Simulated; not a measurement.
Relaxed bulk TaRu:

```
Ta Ru
1.0
     3.02346    0.00000    0.00000
     0.00000    3.02346    0.00000
     0.00000    0.00000    3.38723
Ta Ru
1 1
Direct
  0.50000 0.50000 0.50000
  0.00000 0.00000 0.00000
```

Miller indices refer to the conventional cell of P4/mmm (No. 123), a = 3.023 Å, b = 3.023 Å, c = 3.387 Å, α = 90.00°, β = 90.00°, γ = 90.00°.

The (110) slab of 6 planes, 10.7 Å thick with 15 Å of vacuum as cut; outer planes TaRu (top) and TaRu (bottom).

Method: DFT PBEsol, scalar-relativistic, plane waves, PAW. Cutoff 420 eV; k points 10×8×1 on the computed 12-atom cell (Γ-centred); Gaussian smearing, width 0.10 eV; no spin polarisation. The cell repeats along c with a dipole correction in the vacuum.

Results for the relaxed slab:

For the relaxed slab, the surface energy (mean of both faces) is 2.77 J/m² and the work function is 4.66 eV.

Relaxation lowers the energy by 0.094 J/m² a face; the largest move is 0.113 Å.

```json
{"plane (bottom to top)": "1", "atoms": "TaRu", "spacing to next, bulk (Å)": "2.138", "relaxed (Å)": "2.087", "change (%)": "-2.4", "rumpling (Å)": "0.174"}
{"plane (bottom to top)": "2", "atoms": "TaRu", "spacing to next, bulk (Å)": "2.138", "relaxed (Å)": "2.161", "change (%)": "+1.1", "rumpling (Å)": "0.024"}
{"plane (bottom to top)": "3", "atoms": "TaRu", "spacing to next, bulk (Å)": "2.138", "relaxed (Å)": "2.141", "change (%)": "+0.1", "rumpling (Å)": "0.005"}
{"plane (bottom to top)": "4", "atoms": "TaRu", "spacing to next, bulk (Å)": "2.138", "relaxed (Å)": "2.161", "change (%)": "+1.1", "rumpling (Å)": "0.005"}
{"plane (bottom to top)": "5", "atoms": "TaRu", "spacing to next, bulk (Å)": "2.138", "relaxed (Å)": "2.087", "change (%)": "-2.4", "rumpling (Å)": "0.024"}
{"plane (bottom to top)": "6", "atoms": "TaRu", "spacing to next, bulk (Å)": "", "relaxed (Å)": "", "change (%)": "", "rumpling (Å)": "0.174"}
```

Spin-orbit coupling is left out, which matters for the bands of heavy elements.

Wall-clock times, where recorded: PBEsol single point (2 runs, 2 to 12 atoms), 2.8 to 98 s each on 2 threads of Intel Xeon Platinum 8488C (Sapphire Rapids); PBEsol cell relaxation (2 atoms), 78 s on one thread of Arm Neoverse N1; PBEsol relaxation (12 atoms), 7.9 min on 2 threads of Intel Xeon Platinum 8488C (Sapphire Rapids). Launch command of the longest: `dft run input.yaml --threads 2 --pin off --max-ram 5120MiB --backend cpu --events-out ev --progress --plain --runs-dir out`. The times give a sense of scale, and aren't a controlled comparison. The hosts were shared, and the program was a development build.
